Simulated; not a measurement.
# TaN: under pressure

The task, for TaN: compute its response and put it under pressure.

Computed with an electronic-structure code (DFT PBE, scalar-relativistic, plane waves, PAW, unless a step's input says otherwise).

4 further runs of the same task are left out: 4 set aside as unsound or not needed.

### Step 1. The starting structure

Symmetry: Fm-3m, No. 225, cubic system. Conventional cell: a = 4.418 Å, b = 4.418 Å, c = 4.418 Å, α = 90.00°, β = 90.00°, γ = 90.00°. Ta (site symmetry m-3m) is surrounded by 6 N at 2.21 Å. Around N (site symmetry m-3m) lie 6 Ta at 2.21 Å.

Coordinates:

```xyz
2
Lattice="0.0000 2.2092 2.2092 2.2092 0.0000 2.2092 2.2092 2.2092 0.0000" Properties=species:S:1:pos:R:3 pbc="T T T"
Ta    2.2092    2.2092    2.2092
N     0.0000    0.0000    0.0000
```

It is the result of an earlier relaxation at this level (volume 10.78 Å³/atom; gap on the mesh: none (metal)).

### Step 2. Relaxing at 9 GPa

At a set pressure the run lowers the enthalpy E + PV, so the energy alone may rise along the way.

Contents of input.yaml:

```yaml
crystal:
  lattice:
    - [0.0, 2.209203451, 2.209203451]
    - [2.209203451, 0.0, 2.209203451]
    - [2.209203451, 2.209203451, 0.0]
  atoms:
    - { symbol: Ta, position: [0.5, 0.5, 0.5] }
    - { symbol: "N", position: [0.0, 0.0, 0.0] }
basis:
  ecutwfc: 420
kpoints:
  mp_grid: { grid: [16, 16, 16] }
hamiltonian:
  xc: pbe
scf:
  occupations: { method: fermi_dirac, width: 0.15 }
output:
  forces: true
  stress: true
  eigenvalues: true
relax:
  adjacent_minimum: "off"
  f_tol: 0.001
  max_steps: 60
  cell: { stress_tol: 0.02, p_target: 9.0 }
```

Command:

```sh
dft run input.yaml --threads 1 --pin off --max-ram 3072MiB --backend cpu --events-out ev --progress --plain --runs-dir out
```

Output:

```text
Warning: RAYON_NUM_THREADS=1 ignored (pool sized by the plan → 1); use --threads N
Engine: dft, x86_64-unknown-linux-gnu
Pseudopotentials: kind: paw
Pseudopotential: Ta, paw, valence charge 13, recommended cutoff 420 eV (normal), Ta.paw
Pseudopotential: N, paw, valence charge 5, recommended cutoff 420 eV (normal), N.paw
Functional definition: PBE
  parameter kappa = 0.804
  parameter beta = 0.06672455060314922
  exchange = pbe_x(kappa = kappa, mu = beta*pi^2/3)
  correlation = pbe_c(beta = beta)
Crystal: 2 atoms, lattice volume = 21.564 Å³
Basis set: ecut = 420 eV, 411 PW (Γ), exchange–correlation on 48×48×48 points (8 copies of the dense FFT grid, shifted against one another)
Bands: 13, of which v1, the nominal top of the filled ones, is band 9 counted from 1 (8 counted from 0)
Symmetry: 48 space group operations
Space group: Fm-3m (ITA 225), of the structure as read, at distance tolerance 2.8e-5 Å
k-points: 145 of 4096
Non-local potential: Ta, projectors of the file, l = 0: 3, l = 1: 2, l = 2: 2, l = 3: 1
Non-local potential: N, projectors of the file, l = 0: 2, l = 1: 2, l = 2: 1
PAW form: soft (Blöchl's): semilocal exchange-correlation on the pseudo side does not see the compensation charge
PAW one-centre angular grid: Ta, 590 points (default); XC on 64 Gauss nodes
PAW one-centre angular grid: N, 110 points (default); XC on 64 Gauss nodes
Initial density: superposition of atomic densities (neutral atoms: chi_scale 0, normalization atom), corrected by the library's trained network
Initial wavefunctions: pseudopotential atomic-orbital guess
Functional: x = pbe(κ = 0.804, μ = 0.2195149727645171), c = pbe(β = 0.06672455060314922)
SCF iter   1: F=—  HF=-10317.948665 eV  |F-HF|=—  |Δ(HF+E_count)|=         —  Δρ=1.77e-3  dr2=3.78e-4  ethr=1.77e-3  ⟨swp⟩=5.1  Hψ=21751  notcnv=0  defer=43
automatic band count: the SCF goes on with 17 bands, as 13 were too few: the levels above may hold too much charge
preconditioner: auto → none  [metal: Δε(μ)=0.014 eV  Ē_g=15.382 eV  σ=0.150 eV  W_gap=0.02  n_scr=8 (ndim 8)  ℏωp=25.3 eV  f_vac=0.000  D(μ)=0.86/eV (n_scr^D=8)  sad-step TF]
SCF iter   2: F=—  HF=-10317.948196 eV  |F-HF|=—  |Δ(HF+E_count)|=   4.69e-4  Δρ=1.02e-3  dr2=1.30e-4  ethr=2.10e-6  ⟨swp⟩=2.2  Hψ=4368  notcnv=0  defer=41
SCF iter   3: F=—  HF=-10317.948303 eV  |F-HF|=—  |Δ(HF+E_count)|=   1.07e-4  Δρ=2.84e-4  dr2=1.45e-5  ethr=7.24e-7  ⟨swp⟩=2.2  Hψ=3096  notcnv=0  defer=41
SCF iter   4: F=—  HF=-10317.948296 eV  |F-HF|=—  |Δ(HF+E_count)|=   7.35e-6  Δρ=1.62e-4  dr2=4.24e-6  ethr=8.04e-8  ⟨swp⟩=1.0  Hψ=2328  notcnv=0  defer=41
iter 5 did not close the SCF: its close was put off for the readings that it lacked (scf_convergence_deferred on its scf_iter line)
SCF iter   5: F=-10317.948295 eV  HF=-10317.948296 eV  |F-HF|=2.38e-8  |Δ(HF+E_count)|=   5.22e-7  Δρ=1.93e-5  dr2=4.25e-8  ethr=2.36e-8  ⟨swp⟩=1.7  Hψ=2708  notcnv=0  defer=41
SCF iter   6: F=-10317.948295 eV  HF=-10317.948296 eV  |F-HF|=1.85e-8  |Δ(HF+E_count)|=   1.89e-9  Δρ=1.50e-5  dr2=2.61e-8  ethr=2.36e-10  ⟨swp⟩=4.5  Hψ=9301  notcnv=0
SCF 1 converged in 6 iterations: F = -10317.948295 eV  dr2 = 2.61e-8
relax step   1: F+E_penalty+E_count = -10317.94829548 eV  Δ(F+E_penalty+E_count) = +0.000e0 eV  max|allowed force component| = 1.597e-29 eV/Å  Δτ_max = 0.0000 Å  P = +0.003 GPa  Ω = 21.564 Å³  (6 SCF iters, dr2 threshold 1.00e-7 eV, accepted)
Crystal: 2 atoms, lattice volume = 20.740 Å³
Bands: 17, of which v1, the nominal top of the filled ones, is band 9 counted from 1 (8 counted from 0)
Initial density: handed on by an earlier stage of this run
Initial wavefunctions: those handed on with the density
iter 1 solved again at ethr=4.79e-5 eV; its pass at ethr=3.10e-3 eV (dr2=8.62e-3 eV) is discarded
SCF iter   1: F=—  HF=-10317.917922 eV  |F-HF|=—  |Δ(HF+E_count)|=         —  Δρ=6.61e-3  dr2=8.88e-3  ethr=4.79e-5  ⟨swp⟩=1.3  Hψ=14846  notcnv=0
preconditioner: auto → none  [metal: Δε(μ)=0.009 eV  Ē_g=15.904 eV  σ=0.150 eV  W_gap=0.02  n_scr=8 (ndim 8)  ℏωp=25.8 eV  f_vac=0.000  D(μ)=0.82/eV (n_scr^D=8)]
SCF iter   2: F=—  HF=-10317.916096 eV  |F-HF|=—  |Δ(HF+E_count)|=   1.83e-3  Δρ=2.55e-3  dr2=1.54e-3  ethr=4.79e-5  ⟨swp⟩=1.0  Hψ=2465  notcnv=0
SCF iter   3: F=—  HF=-10317.915754 eV  |F-HF|=—  |Δ(HF+E_count)|=   3.43e-4  Δρ=3.15e-4  dr2=1.83e-5  ethr=8.57e-6  ⟨swp⟩=1.1  Hψ=2529  notcnv=0
SCF iter   4: F=—  HF=-10317.915750 eV  |F-HF|=—  |Δ(HF+E_count)|=   4.00e-6  Δρ=4.13e-5  dr2=2.63e-7  ethr=1.02e-7  ⟨swp⟩=1.6  Hψ=2774  notcnv=0
iter 5 did not close the SCF: its close was put off for the readings that it lacked (scf_convergence_deferred on its scf_iter line)
SCF iter   5: F=-10317.915750 eV  HF=-10317.915750 eV  |F-HF|=4.86e-10  |Δ(HF+E_count)|=   1.25e-8  Δρ=5.48e-6  dr2=3.43e-9  ethr=1.46e-9  ⟨swp⟩=2.5  Hψ=3422  notcnv=0
SCF iter   6: F=-10317.915750 eV  HF=-10317.915750 eV  |F-HF|=1.09e-10  |Δ(HF+E_count)|=   1.44e-9  Δρ=9.60e-7  dr2=1.41e-10  ethr=1.91e-11  ⟨swp⟩=1.4  Hψ=6361  notcnv=0
SCF 2 converged in 6 iterations: F = -10317.915750 eV  dr2 = 1.41e-10
relax step   2: F+E_penalty+E_count = -10317.91574972 eV  Δ(F+E_penalty+E_count) = +3.255e-2 eV  max|allowed force component| = 1.459e-29 eV/Å  Δτ_max = 0.0000 Å  P = +14.132 GPa  Ω = 20.740 Å³  energy of the carried Pulay correction = +2.603e-3 eV  (6 SCF iters, dr2 threshold 2.00e-7 eV, accepted)
Crystal: 2 atoms, lattice volume = 21.032 Å³
iter 1 solved again at ethr=7.38e-6 eV; its pass at ethr=3.10e-3 eV (dr2=1.33e-3 eV) is discarded
SCF iter   1: F=—  HF=-10317.935972 eV  |F-HF|=—  |Δ(HF+E_count)|=         —  Δρ=2.46e-3  dr2=1.26e-3  ethr=7.38e-6  ⟨swp⟩=2.5  Hψ=14179  notcnv=0
preconditioner: auto → none  [metal: Δε(μ)=0.016 eV  Ē_g=15.695 eV  σ=0.150 eV  W_gap=0.03  n_scr=8 (ndim 8)  ℏωp=25.6 eV  f_vac=0.000  D(μ)=0.84/eV (n_scr^D=8)]
SCF iter   2: F=—  HF=-10317.935719 eV  |F-HF|=—  |Δ(HF+E_count)|=   2.53e-4  Δρ=9.18e-4  dr2=2.08e-4  ethr=7.02e-6  ⟨swp⟩=1.0  Hψ=2468  notcnv=0
SCF iter   3: F=—  HF=-10317.935667 eV  |F-HF|=—  |Δ(HF+E_count)|=   5.22e-5  Δρ=1.51e-4  dr2=5.12e-6  ethr=1.16e-6  ⟨swp⟩=1.0  Hψ=2471  notcnv=0
SCF iter   4: F=—  HF=-10317.935663 eV  |F-HF|=—  |Δ(HF+E_count)|=   4.08e-6  Δρ=2.14e-5  dr2=8.07e-8  ethr=2.85e-8  ⟨swp⟩=1.4  Hψ=2648  notcnv=0
iter 5 did not close the SCF: its close was put off for the readings that it lacked (scf_convergence_deferred on its scf_iter line)
SCF iter   5: F=-10317.935663 eV  HF=-10317.935663 eV  |F-HF|=8.55e-11  |Δ(HF+E_count)|=   2.65e-8  Δρ=4.62e-6  dr2=2.51e-9  ethr=4.48e-10  ⟨swp⟩=2.1  Hψ=3732  notcnv=0
SCF iter   6: F=-10317.935663 eV  HF=-10317.935663 eV  |F-HF|=8.00e-11  |Δ(HF+E_count)|=   1.11e-9  Δρ=8.73e-7  dr2=1.03e-10  ethr=1.40e-11  ⟨swp⟩=1.6  Hψ=6368  notcnv=0
SCF 3 converged in 6 iterations: F = -10317.935663 eV  dr2 = 1.03e-10
relax step   3: F+E_penalty+E_count = -10317.93566272 eV  Δ(F+E_penalty+E_count) = -1.991e-2 eV  max|allowed force component| = 8.480e-30 eV/Å  Δτ_max = 0.0000 Å  P = +8.794 GPa  Ω = 21.032 Å³  energy of the carried Pulay correction = +1.669e-3 eV  (6 SCF iters, dr2 threshold 2.00e-7 eV, accepted)
[... 13 lines left out ...]
relax step   4: F+E_penalty+E_count = -10317.93506343 eV  Δ(F+E_penalty+E_count) = +5.993e-4 eV  max|allowed force component| = 1.311e-29 eV/Å  Δτ_max = 0.0000 Å  P = +8.996 GPa  Ω = 21.020 Å³  energy of the carried Pulay correction = +1.705e-3 eV  (6 SCF iters, dr2 threshold 1.06e-7 eV, accepted)
[... 17 lines left out ...]
relax step   5: F+E_penalty+E_count = -10317.93357265 eV  Δ(F+E_penalty+E_count) = +1.491e-3 eV  max|allowed force component| = 1.026e-29 eV/Å  Δτ_max = 0.0000 Å  P = +8.877 GPa  Ω = 21.020 Å³  stress off target by 1.23e-1 GPa  SCF on the basis re-selected at this cell (its energy is not comparable with the rows above)  (9 SCF iters)
[... 14 lines left out ...]
relax step   6: F+E_penalty+E_count = -10317.93320602 eV  Δ(F+E_penalty+E_count) = +3.666e-4 eV  max|allowed force component| = 1.003e-29 eV/Å  Δτ_max = 0.0000 Å  P = +9.000 GPa  Ω = 21.013 Å³  energy of the carried Pulay correction = +2.204e-5 eV  (6 SCF iters, dr2 threshold 3.78e-8 eV, accepted)
iter 1 solved again at ethr=3.68e-8 eV; its pass at ethr=3.10e-3 eV (dr2=6.62e-6 eV) is discarded
SCF iter   1: F=—  HF=-10317.933208 eV  |F-HF|=—  |Δ(HF+E_count)|=         —  Δρ=2.64e-7  dr2=5.40e-12  ethr=3.68e-8  ⟨swp⟩=3.3  Hψ=18890  notcnv=0
eigensolver tolerance schedule: the retry pair's looser diagonalisation over-reported the residual by 1225616.35 of it (diagonalisation noise at an unbounded share of the residual, at the tolerance the schedule requests for it); recorded, not acted on — ethr = c·dr2/N_el stays at c = 1.0e-1
SCF iter   2: F=—  HF=-10317.933206 eV  |F-HF|=—  |Δ(HF+E_count)|=   1.59e-6  Δρ=1.23e-7  dr2=9.17e-13  ethr=1.00e-12  ⟨swp⟩=2.8  Hψ=4438  notcnv=0
iter 3 did not close the SCF: its close was put off for the readings that it lacked (scf_convergence_deferred on its scf_iter line)
SCF iter   3: F=-10317.933206 eV  HF=-10317.933206 eV  |F-HF|=9.09e-12  |Δ(HF+E_count)|=  1.27e-11  Δρ=8.22e-8  dr2=4.30e-13  ethr=1.00e-12  ⟨swp⟩=1.0  Hψ=2465  notcnv=0
iter 4 did not close the SCF: its close was put off for the readings that it lacked (scf_convergence_deferred on its scf_iter line)
SCF iter   4: F=-10317.933206 eV  HF=-10317.933206 eV  |F-HF|=1.82e-12  |Δ(HF+E_count)|=  7.28e-12  Δρ=2.84e-8  dr2=5.51e-14  ethr=1.00e-12  ⟨swp⟩=1.0  Hψ=2465  notcnv=0
iter 5 did not close the SCF: its close was put off for the readings that it lacked (scf_convergence_deferred on its scf_iter line)
SCF iter   5: F=-10317.933206 eV  HF=-10317.933206 eV  |F-HF|=0.00e0  |Δ(HF+E_count)|=  1.82e-12  Δρ=7.00e-9  dr2=4.11e-15  ethr=1.00e-12  ⟨swp⟩=1.0  Hψ=2465  notcnv=0
iter 6 did not close the SCF: its close was put off for the readings that it lacked (scf_convergence_deferred on its scf_iter line)
SCF iter   6: F=-10317.933206 eV  HF=-10317.933206 eV  |F-HF|=3.64e-12  |Δ(HF+E_count)|=  3.64e-12  Δρ=6.77e-9  dr2=3.25e-15  ethr=1.00e-12  ⟨swp⟩=1.0  Hψ=2465  notcnv=0
SCF iter   7: F=-10317.933206 eV  HF=-10317.933206 eV  |F-HF|=1.82e-12  |Δ(HF+E_count)|=  5.46e-12  Δρ=3.43e-9  dr2=8.20e-16  ethr=1.00e-12  ⟨swp⟩=1.3  Hψ=5572  notcnv=0
SCF 7 converged in 7 iterations: F = -10317.933206 eV  dr2 = 8.20e-16
relax step   7: F+E_penalty+E_count = -10317.93320602 eV  Δ(F+E_penalty+E_count) = +3.638e-12 eV  max|allowed force component| = 1.052e-29 eV/Å  Δτ_max = 0.0000 Å  P = +8.999 GPa  Ω = 21.013 Å³  stress off target by 9.04e-4 GPa  SCF on the basis re-selected at this cell (its energy is not comparable with the rows above)  (7 SCF iters)
basis re-selected at this cell: Δ(F+E_penalty+E_count) = +3.638e-12 eV, ΔP = -0.001 GPa vs the last step (what re-selecting the basis moved, of the pressure what is left beyond the Pulay correction that the steps carried, after the strain that the cell walked since its last selection, with what the two solves' SCF thresholds leave and, on support functions, any second-order correction that the steps lacked; it is no measure of the basis error at this ecutwfc). This SCF's stress stands 9.04e-4 GPa from its target on what of the cell is left free (relax.cell.stress_tol is 2.00e-2 GPa) and its largest allowed force component is 1.05e-29 eV/Å (relax.f_tol is 1.00e-3 eV/Å): within both
SCF converged after 7 iterations
Free energy (F): -10317.933206 eV
Harris-Foulkes:  -10317.933206 eV  (|F-HF|=1.82e-12)
Internal energy: -10317.872259 eV  (E = F + TS)
E sigma→0 (E₀):  -10317.902733 eV
Entropy (-TS):   -0.060947 eV (-30.473 meV/atom)
Fermi energy:    21.982802 eV
--- Per-component energies (eV) ---
  E_band       = -39.544202
  E_kinetic    = 502.379894
  E_local      = -575.222983  (includes V_loc(G=0)·N_el)
  E_nonlocal   = 60.206062
  E_hartree    = 194.614445
  E_xc         = -280.528380
  E_vxc        = -283.183341  (∫ρ·V_xc dr)
  E_paw        = -8524.530217  (= ΣΔE_a)
  E_vpaw       = -132.952973  (= ΣTr[D̂ρ^β])
  E_aug_tail   = 0.000251  (compensation charges beyond the density's cutoff)
  E_ewald      = -1694.791330
  E_smearing   = -0.060947  (= −TS)
  E_closure    = 0.000000  (closes the sum)
  Σ components = -10317.933206   (vs F -10317.933206, Δ=0.00e0)
--- Forces (eV/Å), atoms counted from 1 ---
  atom   1  Ta     0.00000000    -0.00000000    -0.00000000
  atom   2  N     -0.00000000     0.00000000    -0.00000000
  max |Σ_I F_I| component: 1.89e-29 eV/Å
--- Stress (GPa, compression-positive) ---
        8.999096       0.000000      -0.000000
        0.000000       8.999096       0.000000
       -0.000000       0.000000       8.999096
  P = ⅓ Tr σ = 8.9991 GPa (89.991 kbar)
--- Band table (eV; the first three rows and the last of 145) ---
  k-point 0: bands = ["-47.4554", "-13.7021", "-13.7021", "-13.7021", "3.0410", "18.1214", "18.1214", "18.1214", "19.8575", "19.8575", "19.8575", "22.0733", "22.0733", "23.5875", "31.1593", "46.2810", "46.2810"]
  k-point 1: bands = ["-47.4531", "-13.7390", "-13.7054", "-13.7054", "3.1373", "17.6095", "17.7782", "17.7782", "20.0172", "20.0172", "20.0853", "22.4681", "22.4681", "23.8780", "31.4558", "44.7449", "45.5297"]
  k-point 2: bands = ["-47.4467", "-13.8427", "-13.7147", "-13.7147", "3.4155", "16.5679", "17.0657", "17.0657", "20.3905", "20.3905", "20.4255", "23.4300", "23.4300", "24.6203", "32.2789", "42.4947", "43.8750"]
  k-point 144: bands = ["-47.3756", "-14.2343", "-14.2343", "-14.0265", "4.9611", "14.4556", "15.1473", "15.1473", "21.7951", "21.7951", "25.6330", "26.1623", "26.6284", "32.0707", "34.0010", "34.0010", "37.3328"]
--- Relaxed structure (5 steps of the walk, 5 accepted, 2 SCFs on fresh bases) ---
  F+E_penalty+E_count = -10317.93320602 eV   max|allowed force component| = 1.052e-29 eV/Å   (the final SCF, on the basis selected at the relaxed cell)
  cell:  # Å, volume = 21.0133 Å³
    - [5.0714877644514186e-34, 2.19022319000998, 2.19022319000998]
    - [2.19022319000998, 2.1416482696164022e-34, 2.19022319000998]
    - [2.19022319000998, 2.19022319000998, -9.04428535838967e-34]
  atoms:
    - { symbol: Ta, position: [0.5, 0.5, 0.5] }
    - { symbol: N, position: [-7.26479772423334e-36, 8.399922368648732e-36, 1.0216121799708587e-35] }
```

Wall time 76 s (1 thread of Intel Xeon at 2.50GHz (Skylake/Cascade Lake), shared host); peak memory 0.37 GiB.

Relaxation path:

```csv
step,energy from step 1 (eV/cell),largest force component (eV/Å),pressure (GPa),volume (Å³)
1,0.0000,0.0000,0.00,21.56
2,0.0325,0.0000,14.13,20.74
3,0.0126,0.0000,8.79,21.03
4,0.0132,0.0000,9.00,21.02
5,0.0147,0.0000,8.88,21.02
6,0.0151,0.0000,9.00,21.01
7,0.0151,0.0000,9.00,21.01
```

Step 1 is the start. Steps 5, 7 each repeat the geometry before them on a plane-wave basis chosen anew, so the energy can jump there without any move.

Lengths and angles in the start's conventional setting:

«Before» is this run's own start.

|  | before | after | change |
| --- | --- | --- | --- |
| a (Å) | 4.418 | 4.380 | -0.9 % |
| b (Å) | 4.418 | 4.380 | -0.9 % |
| c (Å) | 4.418 | 4.380 | -0.9 % |
| volume (Å³/atom) | 10.78 | 10.51 | -2.6 % |
| shortest distance (Å) | 2.209 | 2.190 | -0.9 % |
| space group (0.01 Å) | Fm-3m | Fm-3m | same |

The run keeps the 48 symmetry operations of the start, so it could not have lowered the symmetry.

[end of part 1 of 2]
